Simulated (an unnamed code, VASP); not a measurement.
# One calculation of Al3Ni5, two programs

```
Al Ni
1.0
     3.34568   -3.73615    0.00000
     3.34568    3.73615    0.00000
     0.00000    0.00000    3.75259
Al Ni
3 5
Direct
  0.50000 0.50000 0.00000
  0.77910 0.22090 0.50000
  0.22090 0.77910 0.50000
  0.00000 0.00000 0.00000
  0.00000 0.50000 0.00000
  0.50000 0.00000 0.00000
  0.27566 0.27566 0.50000
  0.72434 0.72434 0.50000
```

The cell comes from a database or a generator and needn't be the stable form of this composition.

Alike in both runs: functional PBE; k mesh 4 × 4 × 6; occupations gaussian, width 0.1 eV; no spin polarisation.

The unnamed code relaxed the structure, and its values are those at the end. VASP's run is a single point on that final structure, the one shown.

|  | VASP | unnamed code |
| --- | --- | --- |
| version | VASP 6.6.1 | unnamed code |
| potentials or method | VASP PAW PBE potentials, release 64 (Al, Ni) | scalar-relativistic, plane waves, PAW |
| plane-wave cutoff (eV) | 520 | 420 |
| valence electrons in the cell | 59 | 99 |

VASP gave:

- gap on the k mesh at the Fermi level (eV): none
- pressure (GPa): 0.1
- rms of the force components (eV/Å): 0.003

Q: Which values does the unnamed code return?

A: gap on the k mesh at the Fermi level (eV): none; pressure (GPa): 0.0; rms of the force components (eV/Å): 0.001.

A gap of «none» marks a metal or a gap that the smearing closes. With one functional, cell and mesh, what is left measures potentials, basis and numerics. The two sets of potentials don't hold the same shells in valence.

Spin polarisation is off, so any magnetic state and its effect on volume and gap are missing.
